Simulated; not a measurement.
EuZn2P2:

```xyz
5
Lattice="4.0642 0.0000 0.0000 -2.0321 3.5197 0.0000 0.0000 0.0000 6.9107" Properties=species:S:1:pos:R:3 pbc="T T T"
Eu    0.0000    0.0000    0.0000
Zn    0.0000    2.3465    4.3818
Zn    2.0321    1.1732    2.5289
P     0.0000    2.3465    1.8675
P     2.0321    1.1732    5.0432
```

The cell is a database's computed one.

Base run:

```yaml
Program: an electronic-structure code
Functional: PBEsol
Potentials_or_basis: built-in PAW
Cutoff: "420 eV (not typed: the program's choice for these potentials)"
k_mesh: 8 × 8 × 4
Occupations: fermi-dirac, width 0.05 eV
Spin: collinear spin, ferromagnetic start
Starting_moments: "[8.5, 0.0, 0.0, 0.0, 0.0] μB"
```

Its results: band gap on the k mesh none (metal or under the smearing width); pressure -3.2 GPa; largest force 0.138 eV/Å.

Problem. The run is repeated on the same cell with these changes: spin from collinear spin, ferromagnetic start to no spin polarisation. What comes out?

Solution. Band gap on the k mesh none (metal or under the smearing width); pressure -5.9 GPa; largest force 0.409 eV/Å.

Caveats: without U or exact exchange the f levels are misplaced, which can close gaps and shift moments and volumes; the PAW data sets come from PBE, with cores solved anew for the run's functional, which leaves a small shift of forces and pressure; spin-orbit coupling is left out, which moves the levels of the heavy elements (some runs); a cell with one magnetic atom can't hold antiferromagnetic order, which such compounds often take (some runs).

Run times: of two timed runs behind this (PBEsol single point; inputs of 5 atoms), the shorter took 3.1 s of wall time and the longer 6.3 s, on 2 threads of Intel Xeon 6975P-C (Granite Rapids). Launch command: `dft run input.yaml --threads 2 --pin off --max-ram 5632MiB --backend cpu --events-out ev --progress --plain --runs-dir out`. The hosts were shared, so the times are rough. The program was a development build.
